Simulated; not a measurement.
# FeSb2 (Pnnm): relaxation of cell and atoms with revPBE

Aim: the relaxation of cell and atoms of FeSb2 with revPBE.

Program: an electronic-structure code. These are calculated values, not measurements. Logs are shortened: lines on timing, memory, paths and dates and some standing lists are left out, and cuts for length are marked.

## 1. Starting point

Symmetry: Pnnm, No. 58, orthorhombic system. Conventional cell: a = 5.823 Å, b = 6.523 Å, c = 3.194 Å, α = 90.00°, β = 90.00°, γ = 90.00°. Sb (site symmetry m) has 3 Fe at 2.57 to 2.59 Å and 1 Sb at 2.88 Å as nearest neighbours. Fe (site symmetry 2/m) is surrounded by 6 Sb at 2.57 to 2.59 Å.

## 2. Relaxation of cell and atoms, revPBE, collinear spin, ferromagnetic start

input.yaml reads:

```yaml
crystal:
  lattice:
    - [5.823, 0.0, 0.0]
    - [0.0, 6.523, 0.0]
    - [0.0, 0.0, 3.194]
  atoms:
    - { symbol: Sb, position: [0.3118, 0.1437, 0.5] }
    - { symbol: Sb, position: [0.6882, 0.8563, 0.5] }
    - { symbol: Sb, position: [0.8118, 0.3563, 0.0] }
    - { symbol: Sb, position: [0.1882, 0.6437, 0.0] }
    - { symbol: Fe, position: [0.5, 0.5, 0.5], spin: 3.0 }
    - { symbol: Fe, position: [0.0, 0.0, 0.0], spin: 3.0 }
hamiltonian:
  xc: revpbe
  pseudopotentials: { kind: paw }
magnetization:
  spin_polarized: true
kpoints:
  mp_grid: { grid: [5, 4, 8] }
scf:
  occupations: { method: fermi_dirac, width: 0.05 }
output:
  forces: true
  stress: true
relax:
  f_tol: 0.01
  max_steps: 40
  cell: { stress_tol: 0.05 }
```

Potentials or basis: built-in PAW.

On the command line:

```sh
> dft run input.yaml --threads 2 --pin off --max-ram 5632MiB --backend cpu --events-out ev --progress --plain --runs-dir out
```

Output:

```text
Warning: RAYON_NUM_THREADS=2 ignored (pool sized by the plan → 2); use --threads N
Engine: dft, x86_64-unknown-linux-gnu
Pseudopotentials: kind: paw
Pseudopotential: Sb, paw, valence charge 15, recommended cutoff 420 eV (normal), Sb.paw
Pseudopotential: Fe, paw, valence charge 16, recommended cutoff 420 eV (normal), Fe.paw
Functional definition: revPBE
  parameter kappa = 1.245
  parameter beta = 0.06672455060314922
  exchange = pbe_x(kappa = kappa, mu = beta*pi^2/3)
  correlation = pbe_c(beta = beta)
Crystal: 6 atoms, lattice volume = 121.319 Å³
Basis set: ecut = 420 eV, 2381 PW (Γ), exchange–correlation on 80×90×48 points (8 copies of the dense FFT grid, shifted against one another)
Bands: 59, of which v1, the nominal top of the filled ones, is band 46 counted from 1 (45 counted from 0)
Symmetry: 8 space group operations
Space group: Pnnm (ITA 58), of the structure as read, at distance tolerance 5.0e-5 Å
Magnetic group: BNS 58.393 (UNI 491), of the structure as read, at distance tolerance 5.0e-5 Å
k-points: 45 of 160
Non-local potential: Sb, projectors of the file, l = 0: 2, l = 1: 2, l = 2: 2, l = 3: 2
Non-local potential: Fe, projectors of the file, l = 0: 3, l = 1: 2, l = 2: 3, l = 3: 1
PAW form: soft (Blöchl's): semilocal exchange-correlation on the pseudo side does not see the compensation charge
PAW frozen core: Sb, regenerated for the run's functional, and the local potential with it (the file was generated under x = pbe(κ = 0.804, μ = 0.2195149727645171), c = pbe(β = 0.06672455060314922))
PAW frozen core: Fe, regenerated for the run's functional, and the local potential with it (the file was generated under x = pbe(κ = 0.804, μ = 0.2195149727645171), c = pbe(β = 0.06672455060314922))
PAW one-centre angular grid: Sb, 590 points (default); XC on 64 Gauss nodes
PAW one-centre angular grid: Fe, 590 points (default); XC on 64 Gauss nodes
Initial density: superposition of atomic densities (chi_scale 0.1, normalization cell)
Starting moments: Σ|m| = 6 μB on 2 of 6 sites
Initial wavefunctions: pseudopotential atomic-orbital guess
Functional: x = revpbe(κ = 1.245, μ = 0.2195149727645171), c = pbe(β = 0.06672455060314922)
iter 1 solved again at ethr=2.09e-3 eV; its pass at ethr=3.10e-3 eV (dr2=1.92e0 eV) is discarded
SCF iter   1: F=—  HF=-34927.244861 eV  |F-HF|=—  |Δ(HF+E_count)|=         —  Δρ=2.70e-2 (↑2.31e-2 ↓2.70e-2)  dr2=1.95e0  dr2_m=4.47e-1  M=3.844 μB ∫|m|=5.664 μB  β_m=0.30  ethr=2.09e-3  ⟨swp⟩=1.6  Hψ=27035  notcnv=0
Mixer restart at iter 1: flushing history
preconditioner: auto → Kerker (q_TF=auto, 2.605 Å⁻¹)  [metal: Δε(μ)=0.010 eV  Ē_g=20.897 eV  σ=0.050 eV  W_gap=0.05  n_scr=38 (ndim 8)  ℏωp=29.4 eV  f_vac=0.000  D(μ)=5.15/eV (n_scr^D=42)]
spin=Collinear: Kerker preconditioning applied to the charge; magnetization (m = ρ↑ − ρ↓) channel mixes plain (no charge-response kernel on spin).
SCF iter   2: F=—  HF=-34928.192360 eV  |F-HF|=—  |Δ(HF+E_count)|=   9.47e-1  Δρ=2.80e-2 (↑1.90e-2 ↓2.80e-2)  dr2=1.94e0  dr2_m=4.38e-1  M=3.556 μB ∫|m|=5.448 μB  β_m=0.65  ethr=2.09e-3  ⟨swp⟩=2.0  Hψ=6349  notcnv=0
SCF iter   3: F=—  HF=-34929.711728 eV  |F-HF|=—  |Δ(HF+E_count)|=    1.52e0  Δρ=2.50e-2 (↑1.63e-2 ↓2.50e-2)  dr2=1.40e0  dr2_m=3.80e-1  M=3.179 μB ∫|m|=4.974 μB  β_m=0.40  ethr=2.09e-3  ⟨swp⟩=2.3  Hψ=7072  notcnv=0  defer=277
SCF iter   4: F=—  HF=-34930.087567 eV  |F-HF|=—  |Δ(HF+E_count)|=   3.76e-1  Δρ=1.51e-2 (↑1.51e-2 ↓1.38e-2)  dr2=3.03e-1  dr2_m=2.00e-1  M=2.660 μB ∫|m|=4.363 μB  β_m=0.52  ethr=1.52e-3  ⟨swp⟩=2.4  Hψ=7074  notcnv=0  defer=412
[... 149 lines left out ...]
SCF converged after 12 iterations
Magnetization: 2.0604 μB (47.0302 up, 44.9698 down)
Absolute magnetization: 2.9128 μB (∫|ρ↑−ρ↓|, with the PAW one-centre terms)
Spin contamination: 0.1439 ħ² per cell (⟨S²⟩ above its minimum at these occupations)
Per-site moments (μB) at R_I (Å): [(-0.035812829879064555, 1.0707912774713886), (-0.03581282987906496, 1.0707912774713884), (-0.03581282987906446, 1.0707912774713888), (-0.03581282987906431, 1.0707912774713881), (1.2021898785864584, 1.0707912774713884), (1.2021898785864595, 1.0707912774713881)]
Free energy (F): -34930.485373 eV
Harris-Foulkes:  -34930.485373 eV  (|F-HF|=2.18e-11)
Internal energy: -34930.447416 eV  (E = F + TS)
E sigma→0 (E₀):  -34930.466395 eV
Entropy (-TS):   -0.037958 eV (-6.326 meV/atom)
Fermi energy:    12.907330 eV
--- Per-component energies (eV) ---
  E_band       = -1074.857507
  E_kinetic    = 1534.846635
  E_local      = -11307.006502  (includes V_loc(G=0)·N_el)
  E_nonlocal   = 1888.402857
  E_hartree    = 5042.239418
  E_xc         = -790.798065
  E_vxc        = -689.289698  (∫ρ·V_xc dr)
  E_paw        = -21072.771799  (= ΣΔE_a)
  E_vpaw       = -2586.291750  (= ΣTr[D̂ρ^β])
  E_aug_tail   = 0.001709  (compensation charges beyond the density's cutoff)
  E_ewald      = -10225.265391
  E_core_change = -0.096279  (= ΣΔE_core)
  E_smearing   = -0.037958  (= −TS)
  E_closure    = -0.000000  (closes the sum)
  Σ components = -34930.485373   (vs F -34930.485373, Δ=0.00e0)
--- Forces (eV/Å), atoms counted from 1 ---
  atom   1  Sb    -0.00003163    -0.00036436     0.00000000
  atom   2  Sb     0.00003163     0.00036436    -0.00000000
  atom   3  Sb    -0.00003163     0.00036436    -0.00000000
  atom   4  Sb     0.00003163    -0.00036436     0.00000000
  atom   5  Fe    -0.00000000     0.00000000     0.00000000
  atom   6  Fe     0.00000000     0.00000000     0.00000000
  max |Σ_I F_I| component: 6.94e-18 eV/Å
--- Stress (GPa, compression-positive) ---
       -0.001108      -0.000000      -0.000000
       -0.000000      -0.005404       0.000000
       -0.000000       0.000000       0.032569
  P = ⅓ Tr σ = 0.0087 GPa (0.087 kbar)
--- Relaxed structure (8 steps of the walk, 7 accepted, 1 SCFs on fresh bases) ---
  F+E_penalty+E_count = -34930.48537341 eV   max|allowed force component| = 3.644e-4 eV/Å   (the final SCF, on the basis selected at the relaxed cell)
  cell:  # Å, volume = 126.8959 Å³
    - [5.780795815672561, -2.49193628618218e-33, 6.343082605819411e-33]
    - [-2.7914992949967987e-33, 6.554156758939619, -1.2688633159076356e-34]
    - [2.485232624956505e-33, -6.213014611388913e-35, 3.3492149940317253]
  atoms:
    - { symbol: Sb, position: [0.30154347014552346, 0.14471575922320234, 0.5000000000000001] }
    - { symbol: Sb, position: [0.6984565298544769, 0.8552842407767974, 0.5000000000000001] }
    - { symbol: Sb, position: [0.8015434701455232, 0.3552842407767976, -5.63733410055981e-34] }
    - { symbol: Sb, position: [0.19845652985447662, 0.6447157592232025, 5.216383782454656e-34] }
    - { symbol: Fe, position: [0.5, 0.5, 0.5000000000000001] }
    - { symbol: Fe, position: [-1.2127328060140588e-34, -8.864650600320951e-20, 7.703763011577496e-34] }
```

Run time: 57 s. Hardware: 2 threads of AMD EPYC 9R45 (Zen 5), shared host; peak memory 0.83 GiB.

What came out:

```yaml
Free_energy: -34930.4854 eV
Relaxed_volume: 21.15 Å³/atom
Relaxed_cell: a = 5.781 Å, b = 6.554 Å, c = 3.349 Å, α = 90.00°, β = 90.00°, γ = 90.00°
Space_group_after_relaxing_to_0.05_Å: Pnnm (No. 58)
Energy_gained_by_relaxing: 16.4 meV/atom
Ionic_steps: 8
Pressure_after_relaxing: 0.0 GPa
Net_moment: 2.06 μB per cell
Absolute_moment: 2.91 μB per cell
Site_moments: Sb -0.04; Fe +1.20 μB
```

Step by step:
```
step  energy change (eV)  largest force (eV/Å)  volume (Å³)
   1              0.0000                0.3369       121.32
   2             -0.0060                0.3556       130.29
   3             -0.0901                0.1069       127.05
   4             -0.0936                0.1105       126.98
   5             -0.0956                0.0161       127.07
   6             -0.0958                0.0142       126.92
   7             -0.0961                0.0004       126.90
   8             -0.0984                0.0004       126.90
```

Final structure:
```
Sb Fe
1.0
     5.78080    0.00000    0.00000
     0.00000    6.55416    0.00000
     0.00000    0.00000    3.34921
Sb Fe
4 2
Cartesian
  1.7432 0.9485 1.6746
  4.0376 5.6057 1.6746
  4.6336 2.3286 0.0000
  1.1472 4.2256 0.0000
  2.8904 3.2771 1.6746
  0.0000 0.0000 0.0000
```

Caveat: the plane-wave basis is chosen anew once the cell has moved, so the energies of steps on either side of that aren't comparable; only a ferromagnetic start was run, and an antiferromagnetic order may lie lower in energy; the PAW data sets come from PBE, with cores solved anew for the run's functional, which leaves a small shift of forces and pressure.
